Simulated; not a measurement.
Bands of InAg3

```yaml
crystal:
  lattice:
    - [4.14400, 0.00000, 0.00000]
    - [0.00000, 4.14400, 0.00000]
    - [0.00000, 0.00000, 4.14400]
  atoms:
    - { symbol: In, position: [0.00000, 0.00000, 0.00000] }
    - { symbol: Ag, position: [0.00000, 0.50000, 0.50000] }
    - { symbol: Ag, position: [0.50000, 0.00000, 0.50000] }
    - { symbol: Ag, position: [0.50000, 0.50000, 0.00000] }
```

Atoms are numbered in the order listed.

The cell comes from COD entry 1510013, which wasn't checked; take it as a given geometry.

No spin–orbit coupling, which matters for the heavy atoms here.

All numbers below come from DFT, PBE, all-electron LAPW, scalar-relativistic.

The runs use a Γ-centred 9×9×9 k mesh, Fermi–Dirac smearing of 0.05 eV, basis error target 0.5 meV/atom, no spin polarisation.

Points in fractions of the reciprocal vectors of this cell: Γ (0, 0, 0), X (0, 0.5, 0), M (0.5, 0.5, 0), R (0.5, 0.5, 0.5). The path joins them by straight lines in the order Γ–X–M–Γ–R–X–R–M; legs that retrace an earlier one aren't tabulated. Energies are in eV from the Fermi level.

(1) Metal or insulator at this level of theory?

(2) Tabulate bands 35 to 42, counted from the lowest band of the run, along the path.

Answers

(1) No gap opens: metallic or semimetallic.

(2) 
| k (1/Å) | point | band 35 | band 36 | band 37 | band 38 | band 39 | band 40 | band 41 | band 42 |
| --- | --- | --- | --- | --- | --- | --- | --- | --- | --- |
| 0.00 | Γ | -3.39 | -3.39 | -3.39 | -0.32 | -0.32 | -0.32 | 3.01 | 4.71 |
| 0.19 |  | -3.58 | -3.58 | -3.39 | -1.27 | 0.06 | 0.06 | 3.35 | 4.75 |
| 0.38 |  | -3.99 | -3.90 | -3.39 | -2.80 | 0.99 | 0.99 | 3.45 | 4.90 |
| 0.57 |  | -4.24 | -3.98 | -3.98 | -3.39 | 2.20 | 2.20 | 3.40 | 5.18 |
| 0.76 | X | -4.44 | -4.40 | -3.99 | -3.39 | 3.20 | 3.20 | 3.36 | 4.26 |
| 0.95 |  | -4.37 | -4.16 | -4.00 | -3.51 | 1.59 | 2.71 | 3.40 | 4.24 |
| 1.14 |  | -4.37 | -3.81 | -3.81 | -3.77 | -0.01 | 0.79 | 3.99 | 4.71 |
| 1.33 |  | -4.44 | -4.15 | -3.44 | -3.20 | -1.24 | -0.83 | 4.85 | 5.21 |
| 1.52 | M | -4.44 | -4.31 | -3.22 | -2.63 | -1.79 | -1.79 | 5.53 | 5.54 |
| 1.78 |  | -4.47 | -4.06 | -3.85 | -2.70 | -1.67 | 0.18 | 4.09 | 4.97 |
| 2.05 |  | -4.13 | -4.06 | -3.71 | -2.06 | -1.32 | 2.05 | 3.09 | 4.47 |
| 2.32 |  | -3.72 | -3.67 | -3.47 | -1.09 | -0.74 | 0.40 | 3.78 | 5.41 |
| 2.59 | Γ | -3.39 | -3.39 | -3.39 | -0.32 | -0.32 | -0.32 | 3.01 | 4.71 |
| 2.92 |  | -3.88 | -3.88 | -3.48 | -0.92 | -0.44 | -0.44 | 4.61 | 5.78 |
| 3.24 |  | -4.32 | -4.32 | -3.55 | -1.38 | -0.79 | -0.79 | 3.45 | 4.18 |
| 3.57 |  | -4.10 | -3.90 | -3.59 | -1.59 | -1.59 | -1.37 | 0.99 | 2.42 |
| 3.90 | R | -3.61 | -3.61 | -2.43 | -2.43 | -2.43 | -0.90 | -0.46 | 1.90 |
| 4.17 |  | -3.94 | -3.63 | -3.18 | -2.58 | -1.57 | -0.86 | 0.34 | 1.98 |
| 4.44 |  | -4.21 | -3.72 | -3.69 | -3.52 | 0.01 | 0.69 | 0.91 | 2.32 |
| 4.71 |  | -4.26 | -4.08 | -4.06 | -3.58 | 1.70 | 1.86 | 2.68 | 3.14 |
| 4.97 | X | -4.44 | -4.40 | -3.99 | -3.39 | 3.20 | 3.20 | 3.36 | 4.26 |
| 6.05 | R | -3.61 | -3.61 | -2.43 | -2.43 | -2.43 | -0.90 | -0.46 | 1.90 |
| 6.24 |  | -3.86 | -3.68 | -2.73 | -2.21 | -2.21 | -1.31 | 0.23 | 2.29 |
| 6.42 |  | -4.23 | -3.87 | -3.05 | -1.98 | -1.95 | -1.95 | 1.68 | 3.42 |
| 6.61 |  | -4.43 | -4.14 | -3.18 | -2.46 | -1.82 | -1.82 | 3.48 | 5.09 |
| 6.80 | M | -4.44 | -4.31 | -3.22 | -2.63 | -1.79 | -1.79 | 5.53 | 5.54 |

Time and hardware: the run behind this (4 atoms in its input) took 56 s on one thread (processor not recorded). The program was a development build.
